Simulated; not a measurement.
Clean, relaxed (110) surface of SiC, space group F-43m (No. 216) (top face towards +c; atoms held fixed, by place in the list: 1, 2, 3, 4):

```xyz
10
Lattice="3.0806 0.0000 0.0000 0.0000 4.3567 0.0000 0.0000 0.0000 23.1612" Properties=species:S:1:pos:R:3 pbc="T T T"
Si    1.5403    2.1783    8.5000
C     0.0000    1.0892    8.5000
Si    0.0000    0.0000   10.0403
C     1.5403    3.2675   10.0403
Si    1.5403    2.1414   11.5619
C     0.0000    1.0613   11.5940
Si    0.0000   -0.0154   13.1759
C     1.5403    3.2742   13.1277
Si    1.5403    1.9419   14.4106
C     0.0000    1.0925   14.6678
```

Theory: DFT PBEsol, scalar-relativistic, plane waves, PAW. Settings: cutoff 420 eV, Γ-centred mesh 9×6×1 on the computed 10-atom cell, Gaussian smearing of 0.05 eV; no spin polarisation. A dipole correction removes the field between periodic images along c.

With the adsorbate the run is spin-polarised, so any moments that the slab's own atoms take up count into E_ads.

E_ads counts from the clean slab and the free adsorbate (spin-polarised where it has unpaired electrons); negative means bound. With the adsorbate the cell is lengthened along c to keep the vacuum.

(1) CH is put at the top (C) at (0.00, 0.25) site, one adsorbate per 13.4 Å². What structure does it relax to?

Each end is the local minimum or symmetric point that its start leads to. The slab is only 6.2 Å thick, so the energies aren't converged with thickness.

## Answers

(1) E_ads = -5.89 eV. Contacts: C–C 1.48 Å, C–Si 1.88 Å. Bonds within the adsorbate: C–H 1.10 Å.

```yaml
crystal:
  lattice:
    - [3.08062, 0.00000, 0.00000]
    - [0.00000, 4.35666, 0.00000]
    - [0.00000, 0.00000, 26.26124]
  atoms:
    - { symbol: Si, position: [0.50000, 0.50000, 0.32367] }
    - { symbol: C, position: [0.00000, 0.25000, 0.32367] }
    - { symbol: Si, position: [0.00000, 0.00000, 0.38232] }
    - { symbol: C, position: [0.50000, 0.75000, 0.38232] }
    - { symbol: Si, position: [0.50000, 0.49338, 0.44046] }
    - { symbol: C, position: [0.00000, 0.24735, 0.44152] }
    - { symbol: Si, position: [0.00000, 0.00168, 0.50041] }
    - { symbol: C, position: [0.50000, 0.75424, 0.49833] }
    - { symbol: Si, position: [0.50000, 0.52401, 0.55685] }
    - { symbol: C, position: [0.00000, 0.21977, 0.55862] }
    - { symbol: C, position: [0.00000, 0.47076, 0.59666] }
    - { symbol: H, position: [0.00000, 0.43391, 0.63817] }
```

Cost: 2 runs of about 22 core-minutes in all, on Intel Xeon Platinum 8375C (Ice Lake) (shared hosts).